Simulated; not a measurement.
SrSn$_{2}$As$_{2}$: pressure against volume

A database entry relaxed whole under r2SCAN (R-3m):

```xyz
5
Lattice="2.1206 1.2243 8.9877 -2.1206 1.2243 8.9877 0.0000 -2.4487 8.9877" Properties=species:S:1:pos:R:3 pbc="T T T"
Sr    0.0000    0.0000    0.0000
Sn    0.0000    0.0000    5.6508
Sn    0.0000    0.0000   21.3123
As    0.0000    0.0000   10.9685
As    0.0000    0.0000   15.9946
```

The cell was scaled uniformly, its shape held, and the atoms relaxed at each volume with plane-wave PAW DFT (r2SCAN, 500 eV, 9×9×9 Γ-centred mesh, fermi-dirac occupations of width 0.100 eV; no spin, no spin-orbit coupling). One row is withheld.

| volume (Å³/atom) | energy over the lowest (meV/atom) | pressure (GPa) |
| --- | --- | --- |
| 26.322 | 16.7 | 3.33 |
| 26.882 | 7.2 | 2.10 |
| 27.442 | 1.8 | 1.00 |
| 28.003 | 0.0 | 0.05 |
| 28.563 | ? | ? |
| 29.123 | 5.6 | -1.58 |
| 29.683 | 12.4 | -2.24 |

Problem. Fit the pressures of the other rows to the third-order Birch-Murnaghan form.

Solution. With f = [(V₀/V)^(2/3) − 1]/2 and P = 3B₀f(1 + 2f)^(5/2)[1 + 3(B₀′ − 4)f/2], least squares gives V₀ = 28.03 Å³ an atom, B₀ = 45.2 GPa and B₀′ = 5.1; the rows miss the fit by less than 0.01 GPa. The slope of the energies differs from these pressures by less than 0.05 GPa.

Problem. What does the withheld row hold?

Solution. The fit gives -0.82 GPa at 28.563 Å³; the run gave -0.83 GPa and 1.4 meV an atom.

Caveats: the shape of the cell was held, so B₀ is an upper bound where the axes differ in stiffness; 0 K, fixed nuclei; the symmetry was kept, and this need not be the phase that is stable at 0 K; one mesh for all volumes; pressure is positive in compression.

Time and hardware: 8 timed runs behind this (inputs of 5 atoms) took 31 to 54 s of wall time each (median 46 s), on 2 threads of AMD EPYC 9R45 (Zen 5). Launch command: `dft run input.yaml --threads 2 --pin off --max-ram 5632MiB --backend cpu --events-out ev --progress --plain --runs-dir out`. The hosts were shared, and the program was a development build.
